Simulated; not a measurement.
All numbers below come from DFT PBE, scalar-relativistic, plane waves, PAW. All cells share a 420 eV cutoff and Γ-centred k meshes spaced at most about 0.3 Å⁻¹ (about 0.25 or finer for metals, 2π included). No spin polarisation.

Each guess is relaxed in cell and atoms at zero pressure, on a coarse mesh first where it starts far from rest and then on a converged one. The steps can't lower the symmetry of the start, but it can rise. Energies are static (0 K, no zero-point motion).

Two unrelaxed guesses for K2Sn2O3:

A.

```xyz
7
Lattice="0.0000 4.7876 5.9155 3.3083 0.0000 5.9155 3.3083 4.7876 0.0000" Properties=species:S:1:pos:R:3 pbc="T T T"
K     3.3083    4.7876    8.1109
K     3.3083    4.7876    3.7201
Sn    5.6511    4.7876    5.9155
Sn    0.9654    4.7876    5.9155
O     3.3083    8.2314    5.9155
O     3.3083    1.3438    5.9155
O     3.3083    4.7876    5.9155
```

B.

```xyz
7
Lattice="4.8224 0.0000 0.0000 -2.4112 4.1763 0.0000 0.0000 0.0000 7.7626" Properties=species:S:1:pos:R:3 pbc="T T T"
K     0.0000    0.0000    0.0000
K     0.0000    0.0000    3.8813
Sn    0.0000    2.7842    6.3103
Sn    0.0000    2.7842    1.4523
O    -1.1540    2.3073    3.8813
O     0.9901    2.0233    3.8813
O     0.1639    4.0221    3.8813
```

Problem. Where do they end, and which end is lower?

Solution. B ends lower, by 0.35 eV/atom. A: Fmmm at 26.8 Å³/atom → Fmmm at 37.5 Å³/atom; B: P-6 at 22.3 Å³/atom → P-6 at 47.5 Å³/atom. Counting O atoms around K and Sn (those within 1.25 times the shortest such distance or 1.15 times the sum of covalent radii, 1.27 where that leaves under three; a plus sign parts nearer from farther groups; the shortest distance is added where it exceeds 1.18 times the sum of covalent radii; a slash parts the counts of unlike sites), the end of A has K 1, Sn 2+1 and the end of B has K 3/6 from 4.6 Å, Sn 3. End of A. Conventional cell: a = 7.836 Å, b = 11.533 Å, c = 11.617 Å. K is surrounded by 1 O at 2.62 Å, 2 O at 3.42 Å and 4 Sn at 3.49–3.53 Å; Sn has 2 O at 2.10 Å, 1 O at 2.31 Å, 1 Sn at 3.22 Å and 4 K at 3.49–3.53 Å; O on a site of symmetry mm2 has 2 Sn at 2.10 Å; 1 more site not described. End of B. Conventional cell: a = 7.005 Å, c = 7.832 Å. K on its first site is surrounded by 2 K at 3.92 Å, 6 O at 4.64 Å and 6 Sn at 4.77 Å; around Sn lie 3 O at 2.10 Å, 1 Sn at 2.78 Å, 3 K at 4.28 Å and 3 K at 4.77 Å; around O lie 2 Sn at 2.10 Å, 1 K at 2.48 Å, 2 O at 2.73 Å, 2 O at 4.30 Å, 2 K at 4.64 Å and 1 K at 4.90 Å; 1 more site not described.

Ends held by symmetry can be saddle points. Neither end is the lowest form computed: that has space group I2_13 (No. 199), is reached from a Materials Project cell and lies 0.44 eV/atom below the better end. No dispersion correction is applied, so the spacing and binding between layers, chains or molecules are poorly described (Fmmm), and this can change margins and order among such cells. Some candidate types were left out of the draw beforehand, so a known form may be missing.
